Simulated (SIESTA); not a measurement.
Ti2AlC:

```xyz
8
Lattice="3.0574 0.0000 0.0000 -1.5287 2.6478 0.0000 0.0000 0.0000 13.6860" Properties=species:S:1:pos:R:3 pbc="T T T"
Ti    0.0000    1.7652    5.6932
Ti    1.5287    0.8826   12.5362
Ti    1.5287    0.8826    7.9928
Ti    0.0000    1.7652    1.1498
Al    1.5287    0.8826    3.4215
Al    0.0000    1.7652   10.2645
C     0.0000    0.0000    6.8430
C     0.0000    0.0000    0.0000
```

The cell comes from a database or a generator and needn't be the stable form of this composition.

| Property | Result |
| --- | --- |
| Program | SIESTA 5.4.2 |
| Task | single point |
| Functional | PBEsol |
| Potentials or basis | PseudoDojo 0.4 standard (PBEsol files) |
| Basis | DZP (energy shift 0.003 Ry; two zetas on semicore shells) |
| Grid cutoff | 800 Ry |
| Energy shift | 0.003 Ry |
| k mesh | 10 × 10 × 2 |
| Occupations | fermi-dirac, width 0.05 eV |
| Spin | no spin polarisation |

On this cell: pressure -2.5 GPa; largest force 0.233 eV/Å; band gap on the k mesh none (metal or under the smearing width).

The same run follows on a disturbed copy (atoms moved at random, drawn with an rms of 0.05 Å):

```xyz
8
Lattice="3.0574 0.0000 0.0000 -1.5287 2.6478 0.0000 0.0000 0.0000 13.6860" Properties=species:S:1:pos:R:3 pbc="T T T"
Ti    0.0008    1.7031    5.6531
Ti    1.5279    0.8621   12.5444
Ti    1.5131    0.8952    7.9837
Ti    0.0052    1.7958    1.1669
Al    1.5366    0.9029    3.3844
Al    0.0694    1.8068   10.2642
C     0.0424   -0.0045    6.8465
C    -0.0192    0.0154    0.0351
```

Q: What changes?

A: The energy (extrapolated to zero smearing) moves by +11.9 meV/atom; pressure -2.8 GPa; largest force 0.964 eV/Å; band gap on the k mesh none (metal or under the smearing width).

Forces in eV/Å, atoms in the order of the input:
```
Ti   0.263  0.649  0.663
Ti  -0.068  0.423  0.411
Ti   0.579 -0.214 -0.282
Ti  -0.212 -0.247 -0.355
Al  -0.011 -0.078  0.263
Al  -0.173 -0.102  0.026
C   -0.749 -0.291 -0.364
C    0.373 -0.138 -0.362
```

Stress tensor (GPa, compression positive):
```
-2.95 -0.10  0.17
-0.10 -2.82 -1.49
 0.17 -1.49 -2.61
```

Caveats: the basis of atomic orbitals isn't converged, which shifts pressures, moduli and gaps.

Timing: of two timed runs behind this (PBEsol single point; inputs of 8 atoms), the shorter needed 5.9 min of wall time and the longer 6.6 min, on one thread of Arm Neoverse V2. Launch command of the longer: `siesta < Ti2AlC.fdf > Ti2AlC.out 2>&1`. The hosts were shared, so the times are rough.
